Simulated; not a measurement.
Calculated quadrupolar parameters for ZrMo₂O₈

The cell is an entry of the Crystallography Open Database (COD).

```xyz
22
Lattice="5.7165 -3.9675 0.0000 5.7165 3.9675 0.0000 -3.9885 0.0000 6.3043" Properties=species:S:1:pos:R:3 pbc="T T T"
Zr    4.7194    3.8263    1.5761
Zr    2.7251   -3.8263    4.7282
Mo    7.1456   -1.7513    1.6246
Mo    2.2931   -1.7513    1.5275
Mo    0.2989    1.7513    4.6797
Mo    5.1514    1.7513    4.7767
O     6.5259   -0.2976    1.0572
O     2.9128   -0.2976    2.0949
O     0.9186    0.2976    5.2470
O     4.5317    0.2976    4.2094
O     5.7207   -2.6701    2.7600
O     3.7180   -2.6701    0.3921
O     1.7238    2.6701    3.5443
O     3.7265    2.6701    5.9121
O     3.1575    2.3829    1.3359
O     6.2812    2.3829    1.8163
O     4.2870   -2.3829    4.9684
O     1.1633   -2.3829    4.4880
O     6.4616   -3.0566    0.4867
O     2.9772   -3.0566    2.6654
O     0.9830    3.0566    5.8176
O     4.4673    3.0566    3.6388
```

Sites (sets of like atoms) are named by element and the number of their first atom in this list.

The numbers come from a DFT calculation (PBE, plane waves and PAW, scalar-relativistic, 420 eV cutoff, Γ-centred 4×4×4 k-points, Fermi–Dirac smearing 0.02 eV).

Conventions: |V_zz| ≥ |V_yy| ≥ |V_xx|, η = (V_xx − V_yy)/V_zz, C_Q = eQV_zz/h. Directions are in the Cartesian axes of the cell vectors above, for the atom listed; none is given where the gradient is under 0.02 or η is above 0.95.

```tsv
site	first atom	first shell	V_zz (10²¹ V/m²)	η	direction of V_zz (x, y, z)
Zr	1	8 O at 2.12–2.31 Å	4.28	0.76	0.83 0.00 -0.56
Mo	3	5 O at 1.68–2.04 Å	-14.72	0.65	0.80 0.55 0.23
O7	7	1 Mo at 1.68 Å	1.97	0.40	-0.25 0.44 0.86
O11	11	2 Mo at 1.99–2.04 Å, 1 Zr at 2.12 Å	-3.39	0.87	-0.57 0.80 -0.17
O15	15	1 Mo at 1.76 Å, 1 Zr at 2.14 Å, angle 140°	-4.21	0.22	-0.45 0.75 -0.48
O19	19	1 Mo at 1.86 Å, 2 Zr at 2.22–2.31 Å	-4.31	0.98	–
```

At this cell the PBE pressure is 6 GPa, so with PBE the cell would grow if it were relaxed. The largest force is 0.8 eV/Å, so the atoms aren't at the calculated equilibrium and relaxing them would move these values. Without spin–orbit coupling (the program notes it for Mo and Zr) the gradients can shift by some per cent, and by up to a factor of two, as the program warns. Where η is near 1 the sign of V_zz means little.

The run took 2.3 min of wall time (2.4 min of CPU time) and 0.91 GiB at its peak, on 1 thread of Arm Neoverse N1 (aarch64; 8 cores open to the job, memory cap 3.0 GiB, no GPU), a shared host with a load of 0.5 a core.
